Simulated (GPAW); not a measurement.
# ZnSe (Stilleite) (F-43m) in GPAW: further runs

Aim: see how the results for ZnSe (Stilleite) move with the level of theory and the settings. Levels: RPBE+D3(BJ), RPBE+D4, revPBE+D3(BJ), revPBE+D4. Tasks: relaxation of cell and atoms.

Everything below comes from runs of GPAW 26.7.0. Logs are shortened: lines on timing, memory, paths and dates and some standing lists are left out, and cuts for length are marked. The log counts tension as positive stress, the text compression.

### 1 Starting point

Symmetry: F-43m, No. 216, cubic system. Conventional cell: a = 5.668 Å, b = 5.668 Å, c = 5.668 Å, α = 90.00°, β = 90.00°, γ = 90.00°. Around Se (site symmetry -43m) lie 4 Zn at 2.45 Å. Zn (site symmetry -43m) is surrounded by 4 Se at 2.45 Å.

### 2 Relaxation of cell and atoms, RPBE+D3(BJ)

run.py

```python
from ase.calculators.mixing import SumCalculator
from ase.filters import FrechetCellFilter
from ase.io import read, write
from ase.optimize import BFGS
from dftd3.ase import DFTD3
from gpaw import GPAW, PW

atoms = read('POSCAR')

calc = GPAW(mode=PW(600),
            xc='RPBE',
            kpts={'size': (8, 8, 8), 'gamma': True},
            occupations={'name': 'fermi-dirac', 'width': 0.05},
            nbands=18,
            convergence={'density': 1e-05, 'forces': 0.0001},
            maxiter=150,
            txt='gpaw.txt')
atoms.calc = SumCalculator([calc, DFTD3(method='rpbe', damping='d3bj')])
opt = BFGS(FrechetCellFilter(atoms), trajectory='relax.traj', logfile='-')
done = opt.run(fmax=0.05, steps=100)
calc.write('gs.gpw')
write('result.traj', atoms)
print('Converged:', done)
print('Cell:', atoms.cell.cellpar().round(4))
print('Volume:', round(atoms.get_volume(), 4))
print(atoms.get_scaled_positions().round(5))
```

POSCAR

```
ZnSe
1.0
    0.0000000000      2.8338000000      2.8338000000
    2.8338000000      0.0000000000      2.8338000000
    2.8338000000      2.8338000000      0.0000000000
Se Zn
1 1
Direct
    0.7500000000      0.7500000000      0.7500000000
    0.0000000000      0.0000000000      0.0000000000
```

Potentials or basis: the program's PAW data sets (release 1.2.1) made for this functional, pw.

The run is started by

```
OMP_NUM_THREADS=1 python run.py
```

gpaw.txt:

```text
__  _  _
 | _ |_)|_||  |
 |__||  | ||/\| - 26.7.0

Input parameters:
  mode=PW(ecut=600.0),
  convergence={'density': 1e-05, 'forces': 0.0001},
  kpts=MonkhorstPack(size=(8, 8, 8), gamma=True),
  maxiter=150,
  nbands=18,
  occupations=Occupations(name='fermi-dirac', width=0.05),
  xc=XC(name='RPBE')

Diagonalizing LCAO Hamiltonian
Converting LCAO to pw mode

                    Se

       Zn

Atoms  # Å, Bohr magnetons
|   | symbol |        x |        y |        z |    initial magnetic moments |
|---|--------|----------|----------|----------|-----------------------------|
| 0 |     Se | 4.250700 | 4.250700 | 4.250700 | ( 0.0000,  0.0000,  0.0000) |
| 1 |     Zn | 0.000000 | 0.000000 | 0.000000 | ( 0.0000,  0.0000,  0.0000) |

Unit cell  # Å
| periodic |        x |        y |        z |  lengths |    angles |
|----------|----------|----------|----------|----------|-----------|
|      yes | 0.000000 | 2.833800 | 2.833800 | 4.007598 | 60.000000 |
|      yes | 2.833800 | 0.000000 | 2.833800 | 4.007598 | 60.000000 |
|      yes | 2.833800 | 2.833800 | 0.000000 | 4.007598 | 60.000000 |

Number of symmetries: 24
Symmetry operations  # r_c * U_cc + t_c -> r_c
|    | kind |            matrix            |
|----|------|------------------------------|
|  0 |  E   |  1, 0, 0,  0, 1, 0,  0, 0, 1 |
|  1 |  σ   |  1, 0, 0,  0, 0, 1,  0, 1, 0 |
|  2 |  σ   |  1, 0,-1,  0, 1,-1,  0, 0,-1 |
|  3 |  C3  |  1, 0,-1,  0, 0,-1,  0, 1,-1 |
|  4 |  C3  |  1,-1, 0,  0,-1, 1,  0,-1, 0 |
|  5 |  σ   |  1,-1, 0,  0,-1, 0,  0,-1, 1 |
|  6 |  σ   |  0, 1, 0,  1, 0, 0,  0, 0, 1 |
|  7 |  C3  |  0, 1, 0,  0, 0, 1,  1, 0, 0 |
|  8 |  C2  |  0, 1,-1,  1, 0,-1,  0, 0,-1 |
|  9 |  S4  |  0, 1,-1,  0, 0,-1,  1, 0,-1 |
| 10 |  C3  |  0, 0, 1,  1, 0, 0,  0, 1, 0 |
| 11 |  σ   |  0, 0, 1,  0, 1, 0,  1, 0, 0 |
| 12 |  S4  |  0, 0,-1,  1, 0,-1,  0, 1,-1 |
| 13 |  C3  |  0, 0,-1,  0, 1,-1,  1, 0,-1 |
[... 144 lines left out ...]
SCF iterations
|iter     | |      energy | eigst |  dens |force |
|---------|-|-------------|-------|-------|------|
|iter:   1| |   -5.636617 | -0.19 |       |      |
|iter:   2| |   -5.580035 | -2.23 | -1.23 |      |
|iter:   3| |   -5.402478 | -1.63 | -1.27 |      |
|iter:   4| |   -5.406110 | -2.55 | -1.82 |      |
|iter:   5| |   -5.408220c| -3.47 | -2.27 |      |
|iter:   6| |   -5.408318c| -4.00 | -2.80 |      |
|iter:   7| |   -5.408382c| -4.72 | -3.36 |      |
|iter:   8| |   -5.408387c| -5.65 | -3.93 |      |
|iter:   9| |   -5.408387c| -7.53c| -4.74 |      |
|iter:  10| |   -5.408387c| -7.70c| -5.31c|      |
|iter:  11| |   -5.408387c| -8.79c| -6.03c|-16.22c|

Converged in 11 steps
Energy contributions relative to reference atoms: (reference = -114977.003845)

Energy contributions:
  Kinetic:          13.896892
  Coulomb:         -11.698125
  Zero:             -0.046360
  External:          0.000000
  Xc:               -7.560794
  Entropy:          -0.000000
  Spinorbit:         0.000000
  ----------------------------
  Free energy:      -5.408387
  Extrapolated:     -5.408387
[... 31 lines left out ...]
Stress tensor  # eV/Ang^3
|         x |         y |         z |
|-----------|-----------|-----------|
| -0.028190 |  0.000000 |  0.000000 |
|  0.000000 | -0.028190 |  0.000000 |
|  0.000000 |  0.000000 | -0.028190 |

Forces  # eV/Ang
|       x |        y |        z |
|---------|----------|----------|
| 0.00000 | -0.00000 | -0.00000 |  # Se   0
| 0.00000 |  0.00000 | -0.00000 |  # Zn   1

Interpolating wave functions to new cell

                    Se

       Zn

Atoms  # Å, Bohr magnetons
|   | symbol |        x |        y |         z |    initial magnetic moments |
|---|--------|----------|----------|-----------|-----------------------------|
| 0 |     Se | 4.228040 | 4.228040 |  4.228040 | ( 0.0000,  0.0000,  0.0000) |
| 1 |     Zn | 0.000000 | 0.000000 | -0.000000 | ( 0.0000,  0.0000,  0.0000) |

Unit cell  # Å
| periodic |        x |        y |         z |  lengths |    angles |
|----------|----------|----------|-----------|----------|-----------|
|      yes | 0.000000 | 2.818693 |  2.818693 | 3.986234 | 60.000000 |
|      yes | 2.818693 | 0.000000 |  2.818693 | 3.986234 | 60.000000 |
|      yes | 2.818693 | 2.818693 | -0.000000 | 3.986234 | 60.000000 |

Number of symmetries: 24
Symmetry operations  # r_c * U_cc + t_c -> r_c
|    | kind |            matrix            |
|----|------|------------------------------|
|  0 |  E   |  1, 0, 0,  0, 1, 0,  0, 0, 1 |
|  1 |  σ   |  1, 0, 0,  0, 0, 1,  0, 1, 0 |
|  2 |  σ   |  1, 0,-1,  0, 1,-1,  0, 0,-1 |
|  3 |  C3  |  1, 0,-1,  0, 0,-1,  0, 1,-1 |
|  4 |  C3  |  1,-1, 0,  0,-1, 1,  0,-1, 0 |
|  5 |  σ   |  1,-1, 0,  0,-1, 0,  0,-1, 1 |
|  6 |  σ   |  0, 1, 0,  1, 0, 0,  0, 0, 1 |
|  7 |  C3  |  0, 1, 0,  0, 0, 1,  1, 0, 0 |
|  8 |  C2  |  0, 1,-1,  1, 0,-1,  0, 0,-1 |
|  9 |  S4  |  0, 1,-1,  0, 0,-1,  1, 0,-1 |
| 10 |  C3  |  0, 0, 1,  1, 0, 0,  0, 1, 0 |
| 11 |  σ   |  0, 0, 1,  0, 1, 0,  1, 0, 0 |
| 12 |  S4  |  0, 0,-1,  1, 0,-1,  0, 1,-1 |
| 13 |  C3  |  0, 0,-1,  0, 1,-1,  1, 0,-1 |
[... 202 lines left out ...]
Stress tensor  # eV/Ang^3
|         x |         y |         z |
|-----------|-----------|-----------|
| -0.035468 | -0.000000 |  0.000000 |
| -0.000000 | -0.035468 |  0.000000 |
|  0.000000 |  0.000000 | -0.035468 |

Forces  # eV/Ang
|       x |        y |        z |
|---------|----------|----------|
| 0.00000 |  0.00000 | -0.00000 |  # Se   0
| 0.00000 | -0.00000 | -0.00000 |  # Zn   1

Interpolating wave functions to new cell

                    Se

       Zn

Atoms  # Å, Bohr magnetons
|   | symbol |        x |         y |        z |    initial magnetic moments |
|---|--------|----------|-----------|----------|-----------------------------|
| 0 |     Se | 4.120134 |  4.120134 | 4.120134 | ( 0.0000,  0.0000,  0.0000) |
| 1 |     Zn | 0.000000 | -0.000000 | 0.000000 | ( 0.0000,  0.0000,  0.0000) |

Unit cell  # Å
| periodic |         x |        y |         z |  lengths |    angles |
|----------|-----------|----------|-----------|----------|-----------|
|      yes | -0.000000 | 2.746756 |  2.746756 | 3.884499 | 60.000000 |
|      yes |  2.746756 | 0.000000 |  2.746756 | 3.884499 | 60.000000 |
|      yes |  2.746756 | 2.746756 | -0.000000 | 3.884499 | 60.000000 |

Number of symmetries: 24
Symmetry operations  # r_c * U_cc + t_c -> r_c
|    | kind |            matrix            |
|----|------|------------------------------|
|  0 |  E   |  1, 0, 0,  0, 1, 0,  0, 0, 1 |
|  1 |  σ   |  1, 0, 0,  0, 0, 1,  0, 1, 0 |
|  2 |  σ   |  1, 0,-1,  0, 1,-1,  0, 0,-1 |
|  3 |  C3  |  1, 0,-1,  0, 0,-1,  0, 1,-1 |
|  4 |  C3  |  1,-1, 0,  0,-1, 1,  0,-1, 0 |
|  5 |  σ   |  1,-1, 0,  0,-1, 0,  0,-1, 1 |
|  6 |  σ   |  0, 1, 0,  1, 0, 0,  0, 0, 1 |
|  7 |  C3  |  0, 1, 0,  0, 0, 1,  1, 0, 0 |
|  8 |  C2  |  0, 1,-1,  1, 0,-1,  0, 0,-1 |
|  9 |  S4  |  0, 1,-1,  0, 0,-1,  1, 0,-1 |
| 10 |  C3  |  0, 0, 1,  1, 0, 0,  0, 1, 0 |
| 11 |  σ   |  0, 0, 1,  0, 1, 0,  1, 0, 0 |
| 12 |  S4  |  0, 0,-1,  1, 0,-1,  0, 1,-1 |
| 13 |  C3  |  0, 0,-1,  0, 1,-1,  1, 0,-1 |
[... 204 lines left out ...]
Stress tensor  # eV/Ang^3
|         x |         y |         z |
|-----------|-----------|-----------|
| -0.078200 |  0.000000 |  0.000000 |
|  0.000000 | -0.078200 |  0.000000 |
|  0.000000 |  0.000000 | -0.078200 |

Forces  # eV/Ang
|        x |        y |       z |
|----------|----------|---------|
|  0.00000 |  0.00000 | 0.00000 |  # Se   0
| -0.00000 | -0.00000 | 0.00000 |  # Zn   1

Interpolating wave functions to new cell

                    Se

       Zn

Atoms  # Å, Bohr magnetons
|   | symbol |        x |         y |         z |    initial magnetic moments |
|---|--------|----------|-----------|-----------|-----------------------------|
| 0 |     Se | 4.131357 |  4.131357 |  4.131357 | ( 0.0000,  0.0000,  0.0000) |
| 1 |     Zn | 0.000000 | -0.000000 | -0.000000 | ( 0.0000,  0.0000,  0.0000) |

Unit cell  # Å
| periodic |         x |        y |        z |  lengths |    angles |
|----------|-----------|----------|----------|----------|-----------|
|      yes | -0.000000 | 2.754238 | 2.754238 | 3.895081 | 60.000000 |
|      yes |  2.754238 | 0.000000 | 2.754238 | 3.895081 | 60.000000 |
|      yes |  2.754238 | 2.754238 | 0.000000 | 3.895081 | 60.000000 |

Number of symmetries: 24
Symmetry operations  # r_c * U_cc + t_c -> r_c
|    | kind |            matrix            |
|----|------|------------------------------|
|  0 |  E   |  1, 0, 0,  0, 1, 0,  0, 0, 1 |
|  1 |  σ   |  1, 0, 0,  0, 0, 1,  0, 1, 0 |
|  2 |  σ   |  1, 0,-1,  0, 1,-1,  0, 0,-1 |
|  3 |  C3  |  1, 0,-1,  0, 0,-1,  0, 1,-1 |
|  4 |  C3  |  1,-1, 0,  0,-1, 1,  0,-1, 0 |
|  5 |  σ   |  1,-1, 0,  0,-1, 0,  0,-1, 1 |
|  6 |  σ   |  0, 1, 0,  1, 0, 0,  0, 0, 1 |
|  7 |  C3  |  0, 1, 0,  0, 0, 1,  1, 0, 0 |
|  8 |  C2  |  0, 1,-1,  1, 0,-1,  0, 0,-1 |
|  9 |  S4  |  0, 1,-1,  0, 0,-1,  1, 0,-1 |
| 10 |  C3  |  0, 0, 1,  1, 0, 0,  0, 1, 0 |
| 11 |  σ   |  0, 0, 1,  0, 1, 0,  1, 0, 0 |
| 12 |  S4  |  0, 0,-1,  1, 0,-1,  0, 1,-1 |
| 13 |  C3  |  0, 0,-1,  0, 1,-1,  1, 0,-1 |
[... 144 lines left out ...]
SCF iterations
|iter     | |      energy | eigst |  dens |force |
|---------|-|-------------|-------|-------|------|
|iter:   1| |   -5.227456 | -1.95 |       |      |
|iter:   2| |   -5.227092 | -4.06 | -2.35 |      |
|iter:   3| |   -5.225258c| -4.16 | -2.39 |      |
|iter:   4| |   -5.225191c| -5.10 | -3.10 |      |
|iter:   5| |   -5.225188c| -6.09 | -3.59 |      |
|iter:   6| |   -5.225188c| -7.19 | -4.40 |      |
|iter:   7| |   -5.225188c| -8.03c| -4.94 |      |
|iter:   8| |   -5.225188c| -9.44c| -5.64c|      |
|iter:   9| |   -5.225188c| -8.64c| -5.90c|-16.32c|

Converged in 9 steps
Energy contributions relative to reference atoms: (reference = -114977.003845)

Energy contributions:
  Kinetic:          19.616031
  Coulomb:         -16.171588
  Zero:             -0.055867
  External:          0.000000
  Xc:               -8.613765
  Entropy:          -0.000000
  Spinorbit:         0.000000
  ----------------------------
  Free energy:      -5.225188
  Extrapolated:     -5.225188
[... 31 lines left out ...]
Stress tensor  # eV/Ang^3
|         x |         y |         z |
|-----------|-----------|-----------|
| -0.073060 | -0.000000 | -0.000000 |
| -0.000000 | -0.073060 |  0.000000 |
| -0.000000 |  0.000000 | -0.073060 |

Forces  # eV/Ang
|       x |       y |        z |
|---------|---------|----------|
| 0.00000 | 0.00000 | -0.00000 |  # Se   0
| 0.00000 | 0.00000 |  0.00000 |  # Zn   1

# Writing to gs.gpw (mode='')
```

Run time: 51 s. Hardware: 1 thread of Arm Neoverse V2, shared host; peak memory 0.21 GiB.

Results:

| Property | Result |
| --- | --- |
| Free energy | -7.9505 eV |
| Relaxed volume | 20.89 Å³/atom |
| Relaxed cell | a = 3.895 Å, b = 3.895 Å, c = 3.895 Å, α = 60.00°, β = 60.00°, γ = 60.00° |
| Space group after relaxing (to 0.05 Å) | F-43m (No. 216) |
| Energy gained by relaxing | 33.1 meV/atom |
| Ionic steps | 4 |
| Pressure after relaxing | 0.0 GPa |
| Band gap on the k mesh | 1.81 eV, direct |
| Dispersion energy per atom | -1.363 eV |

Step by step:
```
step  energy change (eV)  largest force (eV/Å)  pressure (GPa)  volume (Å³)
   1              0.0000                0.0000           -5.27        45.51
   2             -0.0219                0.0000           -4.44        44.79
   3             -0.0655                0.0000            0.56        41.45
   4             -0.0661                0.0000           -0.05        41.79
```

Final structure:
```
Se Zn
1.0
     0.00000    2.75424    2.75424
     2.75424    0.00000    2.75424
     2.75424    2.75424    0.00000
Se Zn
1 1
Direct
  0.75000 0.75000 0.75000
  0.00000 0.00000 0.00000
```

Caveat: the real-space grid changes only in steps as the cell moves. RPBE gaps usually lie below the measured ones, often by a third to a half.

### 3 Relaxation of cell and atoms, RPBE+D4, target pressure 2 GPa, at which the enthalpy is minimised

run.py, as its differences from that of step 2:

```diff
@@ -3,7 +3,8 @@
 from ase.io import read, write
-from ase.optimize import BFGS
-from dftd3.ase import DFTD3
+from ase.optimize import FIRE
+from ase.units import GPa
+from dftd4.ase import DFTD4
 from gpaw import GPAW, PW
 
-atoms = read('POSCAR')
+atoms = read('ZnSe.xyz')
 
@@ -17,5 +18,5 @@
             txt='gpaw.txt')
-atoms.calc = SumCalculator([calc, DFTD3(method='rpbe', damping='d3bj')])
-opt = BFGS(FrechetCellFilter(atoms), trajectory='relax.traj', logfile='-')
-done = opt.run(fmax=0.05, steps=100)
+atoms.calc = SumCalculator([calc, DFTD4(method='rpbe')])
+opt = FIRE(FrechetCellFilter(atoms, scalar_pressure=2 * GPa), trajectory='relax.traj', logfile='-')
+done = opt.run(fmax=0.02, steps=40)
 calc.write('gs.gpw')
```

ZnSe.xyz

```xyz
2
Lattice="0.0000000000 2.8338000000 2.8338000000 2.8338000000 0.0000000000 2.8338000000 2.8338000000 2.8338000000 0.0000000000" Properties=species:S:1:pos:R:3 pbc="T T T"
Se     4.2507000000      4.2507000000      4.2507000000
Zn     0.0000000000      0.0000000000      0.0000000000
```

Potentials or basis: the program's PAW data sets (release 1.2.1) made for this functional, pw.

The run is started by

```
OMP_NUM_THREADS=1 python run.py
```

Wall time 3.9 min (1 thread of Arm Neoverse V2, shared host); peak memory 0.38 GiB.

Results (log left out):

| Property | Result |
| --- | --- |
| Free energy | -6.5999 eV |
| Relaxed volume | 21.84 Å³/atom |
| Relaxed cell | a = 3.953 Å, b = 3.953 Å, c = 3.953 Å, α = 60.00°, β = 60.00°, γ = 60.00° |
| Space group after relaxing (to 0.05 Å) | F-43m (No. 216) |
| Energy change on relaxing (the enthalpy is what falls) | +4.2 meV/atom |
| Ionic steps | 11 |
| Pressure after relaxing | 2.1 GPa |
| Band gap on the k mesh | 1.63 eV, direct |
| Dispersion energy per atom | -0.631 eV |

The path:
```csv
step,energy change (eV),largest force (eV/Å),pressure (GPa),volume (Å³)
1,0.0000,0.0000,-0.60,45.51
2,-0.0007,0.0000,-0.26,45.26
3,-0.0004,0.0000,0.38,44.80
4,0.0028,0.0000,1.29,44.19
5,0.0105,0.0000,2.37,43.52
6,0.0104,0.0000,2.35,43.53
7,0.0101,0.0000,2.33,43.54
8,0.0098,0.0000,2.29,43.57
9,0.0094,0.0000,2.24,43.60
10,0.0089,0.0000,2.18,43.63
11,0.0084,0.0000,2.12,43.67
```

Final structure:
```xyz
2
Lattice="0.0000 2.7950 2.7950 2.7950 0.0000 2.7950 2.7950 2.7950 0.0000" Properties=species:S:1:pos:R:3 pbc="T T T"
Se    4.1926    4.1926    4.1926
Zn    0.0000    0.0000    0.0000
```

Levels at points of the mesh, in eV from the valence-band top:
```tsv
k point	band 5	band 6	band 7	band 8	band 9	band 10	band 11	band 12	band 13	band 14
(0.00, 0.00, 0.00)	-6.25	-6.25	0.00	0.00	0.00	1.63	5.85	5.85	5.85	10.36
(0.50, 0.00, 0.00)	-6.23	-6.07	-5.44	-0.92	-0.92	2.74	6.44	6.44	8.88	11.39
(0.50, 0.50, 0.00)	-6.19	-6.05	-4.88	-2.32	-2.32	3.03	3.56	11.21	11.63	11.63
(0.50, 0.50, 0.50)	-6.23	-6.07	-5.44	-0.92	-0.92	2.74	6.44	6.44	8.88	11.39
```

Caveat: the real-space grid changes only in steps as the cell moves. A hybrid or GW would open this gap; RPBE tends to underestimate it.

### 4 Relaxation of cell and atoms, revPBE+D3(BJ)

run.py

```python
from ase.calculators.mixing import SumCalculator
from ase.filters import FrechetCellFilter
from ase.io import read, write
from ase.optimize import BFGS
from dftd3.ase import DFTD3
from gpaw import GPAW, PW

atoms = read('ZnSe.xyz')

calc = GPAW(mode=PW(600),
            xc='revPBE',
            kpts={'size': (8, 8, 8), 'gamma': True},
            occupations={'name': 'fermi-dirac', 'width': 0.05},
            nbands=18,
            convergence={'density': 1e-05, 'forces': 0.0001},
            maxiter=150,
            txt='gpaw.txt')
atoms.calc = SumCalculator([calc, DFTD3(method='revpbe', damping='d3bj')])
opt = BFGS(FrechetCellFilter(atoms), trajectory='relax.traj', logfile='-')
done = opt.run(fmax=0.02, steps=40)
calc.write('gs.gpw')
write('result.traj', atoms)
print('Converged:', done)
print('Cell:', atoms.cell.cellpar().round(4))
print('Volume:', round(atoms.get_volume(), 4))
print(atoms.get_scaled_positions().round(5))
```

ZnSe.xyz is that of step 3.

The run is started by

```
OMP_NUM_THREADS=1 python run.py
```

It took 37 s on 1 thread of Arm Neoverse V2, shared host; peak memory 0.19 GiB.

The run converged. Its results:

```
Free energy                            : -6.7544 eV
Relaxed volume                         : 22.31 Å³/atom
Relaxed cell                           : a = 3.981 Å, b = 3.981 Å, c = 3.981 Å, α = 60.00°, β = 60.00°, γ = 60.00°
Space group after relaxing (to 0.05 Å) : F-43m (No. 216)
Energy gained by relaxing              : 1.6 meV/atom
Ionic steps                            : 3
Pressure after relaxing                : 0.0 GPa
Band gap on the k mesh                 : 1.50 eV, direct
Dispersion energy per atom             : -0.641 eV
```

The path:
| step | energy change (eV) | largest force (eV/Å) | pressure (GPa) | volume (Å³) |
| --- | --- | --- | --- | --- |
| 1 | 0.0000 | 0.0000 | -1.22 | 45.51 |
| 2 | -0.0011 | 0.0000 | -0.99 | 45.35 |
| 3 | -0.0033 | 0.0000 | 0.03 | 44.62 |

Final structure:
```xyz
2
Lattice="0.0000 2.8152 2.8152 2.8152 0.0000 2.8152 2.8152 2.8152 0.0000" Properties=species:S:1:pos:R:3 pbc="T T T"
Se    4.2228    4.2228    4.2228
Zn    0.0000    0.0000    0.0000
```

Levels at points of the mesh, in eV from the valence-band top:
| k point | band 5 | band 6 | band 7 | band 8 | band 9 | band 10 | band 11 | band 12 | band 13 | band 14 |
| --- | --- | --- | --- | --- | --- | --- | --- | --- | --- | --- |
| (0.00, 0.00, 0.00) | -6.19 | -6.19 | 0.00 | 0.00 | 0.00 | 1.50 | 5.85 | 5.85 | 5.85 | 10.22 |
| (0.50, 0.50, 0.00) | -6.14 | -6.00 | -4.80 | -2.24 | -2.24 | 3.04 | 3.54 | 11.00 | 11.46 | 11.46 |
| (0.50, 0.50, 0.50) | -6.17 | -6.02 | -5.31 | -0.89 | -0.89 | 2.68 | 6.43 | 6.43 | 8.77 | 11.23 |

Caveat: the real-space grid changes only in steps as the cell moves. revPBE gaps usually lie below the measured ones, often by a third to a half.

(Part 1 of 2 ends here.)
